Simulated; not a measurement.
Si (I4/mmm), one atom moved along a line

Method: DFT r2SCAN, scalar-relativistic, plane waves, PAW. The runs took a 500 eV cutoff, a Γ-centred 10×10×10 mesh and Gaussian smearing (0.05 eV). No spin polarisation. Energies are free energies at this smearing, counted from the undisturbed cell; pressure is positive in compression.

Reference structure (relaxed at this level; this form isn't the usual structure):

```
CELL_PARAMETERS angstrom
-3.32733 3.32733 1.92188
3.32733 -3.32733 1.92188
3.32733 3.32733 -1.92188
ATOMIC_POSITIONS crystal
Si 0.17875 0.17875 0.35751
Si 0.82125 0.82125 0.64249
Si 0.17875 0.82125 0.00000
Si 0.82125 0.17875 0.00000
```

Atom 1 (Si) is moved by x along the Cartesian unit vector (0.405, 0.405, -0.820); the cell and all other atoms stay fixed.

| x (Å) | ΔE (meV/cell) | force along x on the moved atoms (eV/Å) | pressure (GPa) | gap on the mesh (eV) |
| --- | --- | --- | --- | --- |
| -0.6000 | 1345.9 | 2.76 | ? | 0.00 |
| -0.3000 | 481.9 | 2.68 | 1.7 | 0.00 |
| 0.0000 | 0.0 | 0.00 | 0.0 | 0.48 |
| 0.4500 | 2208.8 | -12.08 | 6.5 | 0.00 |

Where the gap reads zero the k-mesh, chosen for the insulator, is on the coarse side.

(1) Give the withheld values.

Results:

(1) pressure (GPa) at x (Å) = -0.6000: 4.1.

Cost: 4 runs of about 6.5 core-minutes in all, on Intel Xeon Processor @ 2.50GHz (Skylake/Cascade Lake) (shared hosts).